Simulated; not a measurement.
# Settings compared: GdCu$_{5}$

Launch command:

```bash
dft run input.yaml --threads 1 --pin off --max-ram 2560MiB --backend cpu --events-out ev --progress --plain --runs-dir out
```

input.yaml:

```yaml
crystal:
  lattice:
    - [5.03551156, 0.0, 0.0]
    - [-2.51775578, 4.36088367, 0.0]
    - [0.0, 0.0, 4.14097957]
  atoms:
    - { symbol: Cu, position: [0.5, 0.0, 0.5] }
    - { symbol: Cu, position: [0.5, 0.5, 0.5] }
    - { symbol: Cu, position: [0.0, 0.5, 0.5] }
    - { symbol: Cu, position: [0.3333, 0.6667, 0.0] }
    - { symbol: Cu, position: [0.6666, 0.3333, 0.0] }
    - { symbol: Gd, position: [0.0, 0.0, 0.0], spin: 7.0 }
kpoints:
  mp_grid: { grid: [4, 4, 4], shift: [0, 0, 0] }
magnetization:
  spin_polarized: true
scf:
  occupations: { method: methfessel_paxton, width: 0.1514 }
hamiltonian:
  pseudopotentials: { kind: paw }
  xc: pbe
basis:
  ecutwfc: 420
output:
  forces: true
  stress: true
  eigenvalues: true
  write_density: true
  write_potential: true
  elf: true
  volumetric_format: npy
```

Origin of the cell: a database entry, scaled a little.

Output of this run (shortened):

```
SCF iter   1: F=—  HF=-42477.154352 eV  Δρ=2.56e-1  dr2=1.85e2  dr2_m=8.49e-2  M=7.297 μB ∫|m|=7.435 μB  defer=33
SCF iter   2: F=—  HF=-42463.863869 eV  Δρ=6.43e-2  dr2=5.26e0  dr2_m=4.36e-2  M=7.007 μB ∫|m|=7.026 μB  defer=160
SCF iter   3: F=—  HF=-42459.919044 eV  Δρ=2.41e-2  dr2=2.70e0  dr2_m=2.77e-2  M=7.153 μB ∫|m|=7.161 μB  defer=234
SCF iter   4: F=—  HF=-42459.049723 eV  Δρ=2.04e-2  dr2=1.38e0  dr2_m=2.05e-2  M=7.193 μB ∫|m|=7.198 μB  defer=222
SCF iter   5: F=—  HF=-42458.877792 eV  Δρ=9.87e-3  dr2=2.47e-1  dr2_m=1.70e-2  M=7.245 μB ∫|m|=7.251 μB  defer=222
[… 13 lines left out …]
SCF iter  19: F=—  HF=-42459.149181 eV  S|Δr|=    0.00e0  Δρ=1.33e-4  dr2=4.38e-5  dr2_m=3.35e-7  M=7.761 μB ∫|m|=7.765 μB  defer=225
SCF iter  20: F=—  HF=-42459.149176 eV  S|Δr|=    0.00e0  Δρ=2.69e-5  dr2=3.25e-6  dr2_m=1.64e-7  M=7.763 μB ∫|m|=7.767 μB  defer=225
SCF iter  21: F=—  HF=-42459.149176 eV  S|Δr|=    0.00e0  Δρ=1.63e-5  dr2=5.00e-7  dr2_m=9.79e-8  M=7.765 μB ∫|m|=7.769 μB  defer=225
SCF iter  22: F=—  HF=-42459.149176 eV  S|Δr|=    0.00e0  Δρ=1.10e-5  dr2=2.23e-7  dr2_m=2.88e-8  M=7.765 μB ∫|m|=7.770 μB  defer=225
SCF iter  23: F=-42459.149176 eV  HF=-42459.149176 eV  S|Δr|=    0.00e0  Δρ=5.28e-6  dr2=5.84e-8  dr2_m=1.13e-9  M=7.766 μB ∫|m|=7.770 μB
SCF 1 converged in 23 iterations: F = -42459.149176 eV  dr2 = 5.84e-8
this state was not tested for a lower state beside it, because cold or Methfessel-Paxton smearing, or corrected tetrahedra, fill the levels in a way that the test cannot read (fill_not_monotonic; see scf.lower_state_search)
SCF converged after 23 iterations
Magnetization: 7.7655 μB (60.3828 up, 52.6172 down)
Absolute magnetization: 7.7734 μB (∫|ρ↑−ρ↓|, with the PAW one-centre terms)
Spin contamination: 0.0285 ħ² per cell (⟨S²⟩ above its minimum at these occupations)
Per-site moments (μB) at R_I (Å): [(0.067473, 1.038575), (0.067481, 1.038574), (0.067481, 1.038574), (0.036083, 1.043514), (0.036083, 1.043514), (7.039618, 1.199123)]
Free energy (F): -42459.149176 eV
Harris-Foulkes:  -42459.149176 eV  (|F-HF|=6.46e-8)
Internal energy: -42459.139012 eV  (E = F + TS)
E sigma→0 (E₀):  -42459.146635 eV
Entropy (-TS):   -0.010164 eV (-1.694 meV/atom)
Fermi energy:    15.409551 eV
--- Per-component energies (eV) ---
  E_band       = -1918.262006
  E_kinetic    = 1902.061188
  E_local      = -24800.064091  (includes V_loc(G=0)·N_el)
  E_nonlocal   = 2227.110799
  E_hartree    = 10965.896540
  E_xc         = -681.924883
  E_vxc        = -831.839021  (∫ρ·V_xc dr)
  E_paw        = -14755.129247  (= ΣΔE_a)
  E_vpaw       = -2347.302052  (= ΣTr[D̂ρ^β])
  E_aug_tail   = 0.001344  (compensation charges beyond the density's cutoff)
  E_ewald      = -17317.090662
  E_smearing   = -0.010164  (= −TS)
[… 3 lines left out …]
  atom   2  Cu    -0.000520     0.000231     0.000000
  atom   3  Cu    -0.000520    -0.000231     0.000000
  atom   4  Cu     0.001264    -0.000657     0.000000
  atom   5  Cu     0.001264     0.000657     0.000000
  atom   6  Gd    -0.001367     0.000000     0.000000
  max |Σ_I F_I| component: 1.21e-7 eV/Å
--- Stress (GPa, compression-positive) ---
        1.255526      -0.000000       0.000000
       -0.000000       1.254502       0.000000
        0.000000       0.000000      -1.633582
  P = ⅓ Tr σ = 0.2921 GPa (2.921 kbar)
```

The same input was run again with these changes:

1. `hamiltonian.hubbard` default → { sites: [{ species: Cu, l: d, u_eff: 8.0 }], double_counting: fll }; `scf.occupations.method` methfessel_paxton → fermi_dirac; `scf.occupations.width` 0.1514 → 0.05
2. `scf.occupations.method` methfessel_paxton → gaussian; `scf.occupations.width` 0.1514 → 0.001; `hamiltonian.hubbard` default → { sites: [{ species: Cu, l: d, u_eff: 1.0 }], double_counting: fll }
3. `magnetization` { spin_polarized: true } → default (starts: off); typed moments: none
4. `magnetization` { spin_polarized: true } → { spin_polarized: true, initial_magnetization: 15 }; `scf.max_iter` default → 60; typed moments: Gd6 7

| run | end | SCF iterations | P (GPa) | max force component (eV/Å) | moment (μB) | ΔE(σ→0) (meV/atom) |
| --- | --- | --- | --- | --- | --- | --- |
| base | converged | 23 | 0.29 | 0.001 | 7.77 | 0 |
| 1 | converged | 17 | 5.31 | 0.002 | 7.62 | – |
| 2 | converged | 23 | 0.83 | 0.002 | 7.91 | – |
| 3 | SCF not converged | 200 | – | – | – | – |
| 4 | converged | 30 | 0.29 | 0.001 | 7.77 | 0.00 |

Energies are compared only where functional, datasets, charge and starting cell are the same.

Caveats of the base run: f shells without a U or exact exchange are poorly placed; no spin-orbit coupling, though heavy elements are present; one start, so the magnetic state may not be the lowest; the k mesh is coarse if the cell is a metal; wide smearing.

Time of the base run: 41 s of wall time on 1 CPU thread(s) of a shared host, from the program's own first density.
